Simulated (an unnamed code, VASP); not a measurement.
**B27P26 (V_P) in two plane-wave programs**

Aim: how closely do two programs agree when they are given the same cell, functional and k mesh? The cell is taken from a series of runs on this material, whose earlier steps may have relaxed, scaled, displaced or heated it; both programs get it as it stands.

Program: the unnamed code. Level of theory: plane waves, with VASP 6.6.1 beside it; r2SCAN. Results are calculated unless marked as measured.

### 1. The structure

The cell holds 53 atoms: 27 B and 26 P. Its edges and angles: a = 9.912 Å, b = 9.912 Å, c = 9.912 Å, α = 60.0°, β = 60.0°, γ = 60.0°. It derives from BP (BP (F-43m)). Nearest the centre at fractional (0.250, 0.583, 0.583): B18 at 2.39 Å, B9 at 2.40 Å, B15 at 2.41 Å, B17 at 2.41 Å, P49 at 3.31 Å, P50 at 3.31 Å, P32 at 3.31 Å, P29 at 3.31 Å. The cell carries charge +2.

Structure file:

```cif
data_structure
_symmetry_space_group_name_H-M 'P 1'
_symmetry_Int_Tables_number 1
_cell_length_a 9.9118
_cell_length_b 9.9118
_cell_length_c 9.9118
_cell_angle_alpha 60.000
_cell_angle_beta 60.000
_cell_angle_gamma 60.000
_cell_volume 688.56
loop_
_atom_site_label
_atom_site_type_symbol
_atom_site_fract_x
_atom_site_fract_y
_atom_site_fract_z
_atom_site_occupancy
B1 B 0.00028 0.00023 0.99961 1
B2 B 0.99980 0.99956 0.33190 1
B3 B 0.99996 0.99967 0.66831 1
B4 B 0.99980 0.33252 0.99894 1
B5 B 0.00071 0.33343 0.33281 1
B6 B 0.99982 0.33255 0.66840 1
B7 B 0.99996 0.66893 0.99905 1
B8 B 0.99982 0.66902 0.33193 1
B9 B 0.95289 0.68271 0.68209 1
B10 B 0.33557 0.99854 0.99791 1
B11 B 0.33620 0.99967 0.33207 1
B12 B 0.33553 0.99851 0.66763 1
B13 B 0.33620 0.33269 0.99905 1
B14 B 0.33630 0.33255 0.33193 1
B15 B 0.34998 0.28561 0.68209 1
B16 B 0.33553 0.66825 0.99789 1
B17 B 0.34998 0.68271 0.28499 1
B18 B 0.34904 0.68176 0.68114 1
B19 B 0.66757 0.00029 0.99967 1
B20 B 0.66751 0.00023 0.33238 1
B21 B 0.66581 0.99854 0.66767 1
B22 B 0.66751 0.33300 0.99961 1
B23 B 0.66684 0.33252 0.33190 1
B24 B 0.66695 0.33269 0.66831 1
B25 B 0.66581 0.66829 0.99791 1
B26 B 0.66695 0.66893 0.33207 1
B27 B 0.66579 0.66825 0.66763 1
P28 P 0.25055 0.25010 0.24948 1
P29 P 0.24945 0.25049 0.58155 1
P30 P 0.24950 0.25028 0.91833 1
P31 P 0.24945 0.58217 0.24987 1
P32 P 0.24958 0.58231 0.91792 1
P33 P 0.24950 0.91895 0.24966 1
P34 P 0.24958 0.91854 0.58169 1
P35 P 0.24989 0.91695 0.91633 1
P36 P 0.58451 0.24950 0.24888 1
P37 P 0.58623 0.25028 0.58160 1
P38 P 0.58450 0.24956 0.91660 1
P39 P 0.58623 0.58222 0.24966 1
P40 P 0.58582 0.58231 0.58169 1
P41 P 0.58422 0.58261 0.91633 1
P42 P 0.58450 0.91722 0.24894 1
P43 P 0.58422 0.91695 0.58199 1
P44 P 0.58426 0.91699 0.91637 1
P45 P 0.91734 0.25006 0.24944 1
P46 P 0.91738 0.25010 0.58265 1
P47 P 0.91678 0.24950 0.91662 1
P48 P 0.91738 0.58327 0.24948 1
P49 P 0.91777 0.58217 0.58155 1
P50 P 0.91756 0.58222 0.91833 1
P51 P 0.91678 0.91724 0.24888 1
P52 P 0.91756 0.91895 0.58160 1
P53 P 0.91684 0.91722 0.91660 1
```

### 2. The unnamed code: single point, r2SCAN

The unnamed code runs on its PAW soft_1 files.

A single point takes one fixed geometry, so differences don't come from the geometry; what else differs is listed under the comparison.

input.yaml

```yaml
crystal:
  checkpoint: "../qp2_M1.relax.run"
  host: checkpoint
total_charge: 2
basis:
  ecutwfc: 500
  xc_grid: 2
hamiltonian:
  xc: r2scan
  pseudopotentials: { kind: paw, paw: { folder: soft_1 } }
kpoints:
  mp_grid: { grid: [2, 2, 2], shift: [0.5, 0.5, 0.5] }
magnetization:
  spin_polarized: true
  initial_magnetization: 1
  spin_locking: { lock_magnetization: hard }
scf:
  occupations: { method: fixed }
  max_iter: 80
output:
  forces: true
  eigenvalues: true
  charged_corrections:
    epsilon: 9.31
    static_epsilon: 9.42
    defect_position: [0.25, 0.583333, 0.583333]
  eigenstates: { localisation: true }
  populations: true
  efg: {}
checkpoint:
  read: "../qp2_M1.relax.run"
  write: "../qp2_M1.point.run"
  compress: false
  write_wavefunctions: false
  write_every: 100000
```

Started as:

```bash
> dft run input.yaml --threads 4 --pin off --max-ram 7536MiB --backend cpu --events-out ev --progress --plain --runs-dir out
```

The log of the run:

```text
Warning: the atoms were moved onto the symmetric positions of the space group found under crystal.symmetry.tolerance 1.0e-5 (fractional; no operation is sought that the atoms, as they stand in a round, miss by more than twice it, and no atom is moved by as much as it), and the run uses the moved positions. Before a round's move an operation carried an atom to 1.05e-4 Å from where it should land, the largest such dist [...]
[...]
atom  52  B  V_zz =    +0.388422   η = 0.6479   by run symmetry: allowed
            electrostatic potential = -323.522158 V   contact ρ = 485.203079 e/Å³   contact ρ_s (e/Å³): all electrons +0.142086, valence +0.131916
  atom  53  P  V_zz =    -0.183066   η = 0.1098   by run symmetry: allowed
            electrostatic potential = -1493.457896 V   contact ρ = 16084.615505 e/Å³   contact ρ_s (e/Å³): all electrons -0.010780, valence -0.010154
--- Charged-cell corrections in eV (Makov–Payne, q = +2.000 e, ε = 9.310 of the electrons, 9.420 with the ions) ---
  F (periodic)     = -23999.556591  (uncorrected; the corrections below are reported, never added to it)
  E_corr1          = +1.011792  (monopole, q²α_M/2εL)
  F Makov-Payne    = n/a  (the rows are of the electrons' constant alone; dft place-levels tells what screens the charge)
  no potential alignment in this run, which stands beside a crystal: run the host's input off dft write-host-input, and read the two finished runs by dft place-levels (neither reads a slab, a wire or a sheet, whose cell leaves a vacuum)
--- Band table (eV; the first three rows and the last of 6) ---
  k-point 0 ↑: bands = ["-7.6034", "-6.6780", "-6.1413", "-6.1412", "-5.9603", "-5.7871", "-5.7870", "-5.6615", "-5.5466", "-5.5465", "-5.3157", "-4.9503", "-4.6033", "-4.6033", "-4.3733", "-4.2785", "-4.2785", "-3.9622", "-3.6849", "-3.5488", "-3.5488", "-3.5008", "-3.5007", "-3.3403", "-3.3120", "-3.3120", "-0.9192", "-0.5452", "-0.5452", "-0.4725", "-0.3878", "-0.3659", "-0.3659", "-0.2427", "-0.1878", "-0.1877",  [...]
  k-point 1 ↑: bands = ["-7.2955", "-6.9774", "-6.6478", "-6.4178", "-6.2768", "-5.7742", "-5.5110", "-5.3710", "-5.2148", "-4.9844", "-4.8729", "-4.8166", "-4.6916", "-4.5140", "-4.3712", "-4.3364", "-4.2285", "-4.1134", "-4.0765", "-3.9568", "-3.9518", "-3.5174", "-3.2819", "-3.2729", "-3.1684", "-3.1374", "-1.2000", "-0.7876", "-0.6633", "-0.6020", "-0.5344", "-0.5230", "-0.5176", "-0.3947", "-0.3773", "-0.3244",  [...]
  k-point 2 ↑: bands = ["-7.2955", "-6.9774", "-6.6478", "-6.4178", "-6.2769", "-5.7742", "-5.5110", "-5.3710", "-5.2148", "-4.9844", "-4.8730", "-4.8166", "-4.6916", "-4.5140", "-4.3712", "-4.3364", "-4.2285", "-4.1135", "-4.0765", "-3.9568", "-3.9517", "-3.5174", "-3.2819", "-3.2729", "-3.1685", "-3.1374", "-1.2001", "-0.7876", "-0.6633", "-0.6020", "-0.5344", "-0.5231", "-0.5176", "-0.3947", "-0.3773", "-0.3244",  [...]
  k-point 2 ↓: bands = ["-7.2762", "-6.9582", "-6.6287", "-6.3955", "-6.2550", "-5.7462", "-5.4933", "-5.3550", "-5.1974", "-4.9663", "-4.8582", "-4.8061", "-4.6784", "-4.4884", "-4.3620", "-4.3206", "-4.2189", "-4.1029", "-4.0689", "-3.9505", "-3.9466", "-3.4904", "-3.2766", "-3.2684", "-3.1645", "-3.1364", "-1.1161", "-0.7632", "-0.6360", "-0.5859", "-0.5110", "-0.5104", "-0.4473", "-0.3610", "-0.3520", "-0.2986",  [...]
--- Löwdin populations: 53 sites ---
  site symbol       q [e]    m [muB]
     0      B      3.5415     0.0006
     1      P      4.3503    -0.0017
     2      B      3.5394     0.0031
     3      P      4.3323    -0.0143
     4      B      3.5398     0.0050
     5      P      4.3322    -0.0132
     6      B      3.5394     0.0031
     7      P      4.3323    -0.0143
     8      B      3.5477     0.0021
     9      B      3.5396     0.0044
    10      P      4.3300    -0.0185
    11      B      3.5398     0.0050
    12      P      4.3322    -0.0132
    13      B      3.5396     0.0044
    14      P      4.3300    -0.0185
    15      B      3.3155     0.2317
    16      P      4.3469     0.0013
    17      B      3.5069     0.0134
    18      P      4.3357    -0.0007
    19      B      3.5398     0.0050
    20      P      4.3322    -0.0132
    21      B      3.5071     0.0155
    22      P      4.3362    -0.0010
    23      B      3.5398     0.0050
[...]
45      B      3.5398     0.0050
    46      P      4.3322    -0.0132
    47      B      3.5070     0.0134
    48      P      4.3357    -0.0007
    49      B      3.5398     0.0050
    50      P      4.3322    -0.0132
    51      B      3.5072     0.0155
    52      P      4.3362    -0.0010
  spilling = 0.008088 (of n_electrons = 209.000000)
```

Wall time 70 s (4 threads of Arm Neoverse V1, shared host); peak memory 3.1 GiB.

### 3. VASP: single point, r2SCAN

The same cell, functional and mesh now go to VASP, with its own data sets.

Lines of VASP's logs that name or quote its potential files are left out.

INCAR

```
SYSTEM = B27P26
PREC = Accurate
ENCUT = 460
EDIFF = 1E-06
NELM = 200
ISMEAR = 0
SIGMA = 0.01
LREAL = Auto
ALGO = Normal
METAGGA = R2SCAN
LASPH = .TRUE.
NELECT = 209
NBANDS = 144
ISPIN = 2
MAGMOM = 0 0 0 0 0 0 0 0 0.08 0.01 0 0.01 0 0 0.08 0.01 0.08 0.1 0 0 0.01 0 0 0 0.01 0 0.01 -0 -0 -0 -0 -0 -0 -0 -0 -0 -0 -0 -0 -0 -0 -0 -0 -0 -0 -0 -0 -0 -0 -0 -0 -0 -0
LORBIT = 11
LWAVE = .FALSE.
LCHARG = .FALSE.
ISIF = 2
ISYM = 2
NUPDOWN = 1
GGA_COMPAT = .FALSE.
LMIXTAU = .TRUE.
KPAR = 2
```

POSCAR

```
B27P26
1.0
    0.0000000000      7.0086929125      7.0086929125
    7.0086929125      0.0000000000      7.0086929125
    7.0086929125      7.0086929125      0.0000000000
B P
27 26
Direct
    0.0002765294      0.0002345344      0.9996135735
    0.9997962653      0.9995587089      0.3318988496
    0.9999647446      0.9996696018      0.6683072589
    0.9997962653      0.3325198105      0.9989377480
    0.0007062875      0.3334298327      0.3328088718
    0.9998232960      0.3325468412      0.6684001258
    0.9999647446      0.6689282198      0.9990486409
    0.9998232960      0.6690210867      0.3319258803
    0.9528873410      0.6827060358      0.6820850749
    0.3355656491      0.9985359250      0.9979149641
    0.3362046746      0.9996696018      0.3320673289
    0.3355286299      0.9985093436      0.6676312142
    0.3362046746      0.3326882898      0.9990486409
    0.3362975415      0.3325468412      0.3319258803
    0.3499824906      0.2856108862      0.6820850749
    0.3355286299      0.6682521751      0.9978883827
    0.3499824906      0.6827060358      0.2849899253
    0.3490355988      0.6817591440      0.6811381831
    0.6675666252      0.0002901704      0.9996692095
    0.6675109892      0.0002345344      0.3323791137
    0.6658123799      0.9985359250      0.6676682334
    0.6675109892      0.3330000746      0.9996135735
    0.6668351637      0.3325198105      0.3318988496
    0.6669460566      0.3326882898      0.6683072589
    0.6658123799      0.6682891943      0.9979149641
    0.6669460566      0.6689282198      0.3320673289
    0.6657857984      0.6682521751      0.6676312142
    0.2505455654      0.2500994794      0.2494785185
    0.2494485820      0.2504948139      0.5815511663
    0.2494970129      0.2502792873      0.9183276622
    0.2494485820      0.5821721272      0.2498738530
    0.2495847842      0.5823083294      0.9179233227
    0.2494970129      0.9189486231      0.2496583264
    0.2495847842      0.9185442836      0.5816873685
    0.2498899482      0.9169484562      0.9163274953
    0.5845148989      0.2494995529      0.2488785920
    0.5862250779      0.2502792873      0.5815995972
    0.5844978800      0.2495598909      0.9166004643
    0.5862250779      0.5822205581      0.2496583264
    0.5858207384      0.5823083294      0.5816873685
    0.5842249110      0.5826134934      0.9163274953
    0.5844978800      0.9172214252      0.2489389300
    0.5842249110      0.9169484562      0.5819925325
    0.5842636301      0.9169871753      0.9163662144
    0.9173399508      0.2500634960      0.2494425351
    0.9173759342      0.2500994794      0.5826481497
    0.9167760077      0.2494995529      0.9166174832
    0.9173759342      0.5832691106      0.2494785185
    0.9177712687      0.5821721272      0.5815511663
    0.9175557421      0.5822205581      0.9183276622
    0.9167760077      0.9172384441      0.2488785920
    0.9175557421      0.9189486231      0.5815995972
    0.9168363457      0.9172214252      0.9166004643
```

KPOINTS

```
Points of the shifted mesh
8
Reciprocal
 0.2500000000  0.2500000000  0.2500000000 1
 0.2500000000  0.2500000000  0.7500000000 1
 0.2500000000  0.7500000000  0.2500000000 1
 0.2500000000  0.7500000000  0.7500000000 1
 0.7500000000  0.2500000000  0.2500000000 1
 0.7500000000  0.2500000000  0.7500000000 1
 0.7500000000  0.7500000000  0.2500000000 1
 0.7500000000  0.7500000000  0.7500000000 1
```

Potentials, in the order of the species: B and P (PBE family, release 64).

Started as:

```bash
> mpirun -np 8 vasp_std
```

The log of the run:

```text
[banner, memory and clock lines left out]
running    8 mpi-ranks, on    1 nodes
[...]
|                                                                             |
|           W    W    AA    RRRRR   N    N  II  N    N   GGGG   !!!           |
|           W    W   A  A   R    R  NN   N  II  NN   N  G    G  !!!           |
|           W    W  A    A  R    R  N N  N  II  N N  N  G       !!!           |
|           W WW W  AAAAAA  RRRRR   N  N N  II  N  N N  G  GGG   !            |
|           WW  WW  A    A  R   R   N   NN  II  N   NN  G    G                |
|           W    W  A    A  R    R  N    N  II  N    N   GGGG   !!!           |
|                                                                             |
|     For optimal performance we recommend to set                             |
|       NCORE = 2 up to number-of-cores-per-socket                            |
|     NCORE specifies how many cores store one orbital (NPAR=cpu/NCORE).      |
|     This setting can greatly improve the performance of VASP for DFT.       |
[...]
DAV:   2    -0.444558527600E+03   -0.91663E+03   -0.86214E+03  5592   0.212E+02
DAV:   3    -0.506162685620E+03   -0.61604E+02   -0.60426E+02  5728   0.519E+01
DAV:   4    -0.507683630191E+03   -0.15209E+01   -0.15095E+01  5800   0.856E+00
DAV:   5    -0.507732018387E+03   -0.48388E-01   -0.48273E-01  5784   0.144E+00BRMIX: very serious problems
 the old and the new charge density differ
 old charge density:   211.00000 new  209.00000
BRMIX: very serious problems
 the old and the new charge density differ
 old charge density:   211.00000 new  209.00000
    0.362E+01
DAV:   6    -0.484099290023E+03    0.23633E+02   -0.18976E+01  5256   0.925E+00    0.221E+01
DAV:   7    -0.456076730101E+03    0.28023E+02   -0.55789E+00  5680   0.586E+00    0.442E+00
DAV:   8    -0.461562224896E+03   -0.54855E+01   -0.89884E+00  4960   0.731E+00    0.193E+00
DAV:   9    -0.463134984632E+03   -0.15728E+01   -0.99116E-01  5264   0.298E+00    0.116E+00
[...]
DAV:  18    -0.463192165568E+03   -0.85455E-05   -0.21642E-06  3776   0.426E-03    0.292E-03
DAV:  19    -0.463192166811E+03   -0.12422E-05   -0.30709E-07  2992   0.161E-03    0.194E-03
DAV:  20    -0.463192166993E+03   -0.18248E-06   -0.15065E-07  2784   0.111E-03
   1 F= -.46319217E+03 E0= -.46319217E+03  d E =-.239566E-14  mag=     1.0000
```

Parts of OUTCAR (step 3):

```text
  FREE ENERGIE OF THE ION-ELECTRON SYSTEM (eV)
  ---------------------------------------------------
  free  energy   TOTEN  =      -463.1921669931 eV

  energy  without entropy=     -463.1921669931  energy(sigma->0) =     -463.19216699

 magnetization (x)
# of ion       s       p       d       tot
------------------------------------------
    1        0.000   0.001   0.000   0.001
    2        0.001   0.001   0.000   0.002
    3        0.001   0.002   0.000   0.002
    4        0.001   0.001   0.000   0.002
    5        0.001   0.001   0.000   0.001
    6        0.001   0.002   0.000   0.002
    7        0.001   0.002   0.000   0.002
    8        0.001   0.002   0.000   0.002
    9        0.013   0.074   0.000   0.087
   10        0.005   0.002   0.000   0.006
   11        0.001   0.002   0.000   0.002
   12        0.005   0.001   0.000   0.007
   13        0.001   0.002   0.000   0.002
[...]
--------------------------------------------------
tot          0.088   0.265   0.000   0.353

[... 1 further part left out ...]
```

The run ends at a pressure of -16.45 GPa, with forces up to 0.015 eV/Å.

### 4. Comparison

Known differences besides the potentials themselves: VASP starts from the moments at which the unnamed code ended; VASP keeps PBE cores, the unnamed code makes them for the functional; fixed occupations in the unnamed code, narrow Gaussian smearing in VASP; the cutoff is 500 eV in the unnamed code and 460 eV in VASP (PREC = Accurate, projectors in real space); site moments are counted in spheres of each program's own size. Total energies have different zeros and are not compared.

The two programs side by side:

```csv
quantity,unnamed code,VASP,difference
"total moment, fixed by the input (μB)",1.00,1.00,0.00
moment on B18 (μB),0.10,0.12,-0.01
moment on B15 (μB),0.08,0.09,-0.01
moment on B17 (μB),0.08,0.09,-0.01
moment on B9 (μB),0.08,0.09,-0.01
```

The largest component of a force difference here is 15 meV/Å. The cell carries a charge of +2 e against a uniform background, so its pressure also hangs on how the neutralising background is counted, and in a defect's cell a gap may be the spacing between its levels.

### 5. What came out

| Item | Value |
| --- | --- |
| difference in moment on B18 (single point, r2SCAN) | -0.013 μB |

In words: The difference in moment on B18 is -0.013 μB (single point, r2SCAN). Such differences can come from data sets, numerical settings and the points named under the comparisons, not from the functional's error against experiment.

[Lines on the potential files, build, host, timing and source positions are cut from VASP's logs without a mark.]

[Logs are printed without paths, hosts, clocks, repeated set-up lines and the standing remarks that a program may print on its own settings, such as how far it seeks lower states.]

[Hosts, paths, dates, database ids (printed as entryN), source tags and the programs' standing remarks are cut or masked in the printed files.]

[VASP runs that did not converge can be left out without a line of their own.]
